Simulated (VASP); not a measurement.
The system is Mn3AgN.

```xyz
5
Lattice="4.0195 0.0000 0.0000 0.0000 4.0195 0.0000 0.0000 0.0000 4.0195" Properties=species:S:1:pos:R:3 pbc="T T T"
Ag    0.0000    0.0000    0.0000
Mn    2.0097    2.0097    0.0000
Mn    2.0097    0.0000    2.0097
Mn    0.0000    2.0097    2.0097
N     2.0097    2.0097    2.0097
```

Base run:

- Program: VASP 6.6.1
- Functional: r2SCAN
- Potentials or basis: VASP PAW PBE potentials, release 64 (Ag, Mn_pv, N)
- Cutoff: 520 eV
- k mesh: 5 × 5 × 5
- Occupations: fermi-dirac, width 0.05 eV
- Spin: collinear spin, ferrimagnetic start
- Starting moments: [0.0, 4.0, -2.0, 4.0, 0.0] μB
- Hubbard terms: Ag d U = 5 eV, Mn d U = 6 eV

Its results: band gap on the k mesh none (metal or under the smearing width); pressure 26.2 GPa; net moment 4.29 μB per cell; site moments Ag -0.04; Mn +4.42, -4.43; N -0.06 μB.

Question: The run is repeated on the same cell with these changes: spin from collinear spin, ferrimagnetic start to collinear spin, ferromagnetic start; moments at the start from [0.0, 4.0, -2.0, 4.0, 0.0] to [0.0, 4.0, 4.0, 4.0, 0.0]. What comes out?

Answer: Band gap on the k mesh none (metal or under the smearing width); pressure 24.9 GPa; net moment 12.43 μB per cell; site moments Ag -0.18; Mn +4.33; N -0.25 μB.

Caveats: the PAW data sets were made with another functional, which shifts forces and pressure a little.

Cost: of two timed runs behind this (r2SCAN+U single point; inputs of 5 atoms), the shorter took 6.5 min of wall time and the longer 13 min, on one MPI rank of AMD EPYC 7571. Launch command: `mpirun -np 1 vasp_std > vasp.out`. The hosts were shared with other jobs.
